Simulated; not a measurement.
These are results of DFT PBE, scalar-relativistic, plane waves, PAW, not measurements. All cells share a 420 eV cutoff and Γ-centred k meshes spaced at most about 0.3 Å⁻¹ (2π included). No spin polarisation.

These are static total energies at zero pressure.

**Question.** Order these relaxed structures of Cs₂Pt by energy, lowest first, with the energy over the lowest of them.
A. Space group P4_2/mnm (No. 136), tetragonal, a = 7.823 Å, c = 5.412 Å. Around Cs lie 3 Pt at 3.42–3.43 Å, 1 Cs at 4.19 Å and 8 Cs at 4.85 Å; around Pt lie 6 Cs at 3.42–3.43 Å.
B. Space group Pn-3m (No. 224), cubic, a = 7.361 Å. Cs is surrounded by 2 Pt at 3.19 Å and 12 Cs at 5.20 Å; Pt has 4 Cs at 3.19 Å.
C. Space group I4/mmm (No. 139), tetragonal, a = 4.323 Å, c = 13.385 Å. Cs is surrounded by 1 Cs at 3.53 Å, 4 Pt at 3.53 Å and 8 Cs at 4.32–4.40 Å; around Pt lie 8 Cs at 3.53 Å.

**Answer.** A (0 meV/atom), C (67 meV/atom), B (151 meV/atom). Forms: A rutile type, P4_2/mnm; C I4/mmm; B cuprite type, Pn-3m. Counting all near atoms (those within 1.25 times the shortest distance at each site; a plus sign parts nearer from farther groups): A has Cs 3+1, Pt 6; C has Cs 5+8, Pt 8+4; B has Cs 2, Pt 4. All come from invented guesses.

These runs have no spin–orbit coupling, which can matter for Pt. Cells relaxed within their symmetry can be saddle points. Some structure types and database cells were kept out of the candidates from the start, so a known form may be missing.
